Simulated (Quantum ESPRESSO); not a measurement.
Crystal: SiC (Moissanite 3C).

```
Si C
1.0
     0.00000    2.17900    2.17900
     2.17900    0.00000    2.17900
     2.17900    2.17900    0.00000
Si C
1 1
Direct
  0.00000 0.00000 0.00000
  0.75000 0.75000 0.75000
```

Base run:

```yaml
Program: Quantum ESPRESSO 7.5
Functional: WC
Potentials_or_basis: GBRV 1.5 PBE
Cutoff: 612 eV
Density_cutoff: 4898 eV
k_mesh: 8 × 8 × 8, shifted
Occupations: fermi-dirac, width 0.05 eV
Spin: no spin polarisation
```

Its results: pressure 1.0 GPa; electronic dielectric tensor (diagonal) 7.05.

**Question.** After a change of settings the same cell gave: pressure -0.2 GPa; electronic dielectric tensor (diagonal) 7.04. Which change was it?
A. functional from WC to LDA; potentials or basis from GBRV 1.5 PBE to GBRV 1.5 LDA
B. functional from WC to PBEsol; potentials or basis from GBRV 1.5 PBE to GBRV 1.5 PBEsol
C. functional from WC to BLYP
D. functional from WC to PBE

**Answer.** B.

Caveats: the potentials were made for another functional, which shifts forces and pressure (some runs).

Cost: 6 timed runs behind this (inputs of 2 atoms) took 40 to 44 s of wall time each (median 42 s), on one thread of Arm Neoverse V1. The hosts were shared with other jobs.
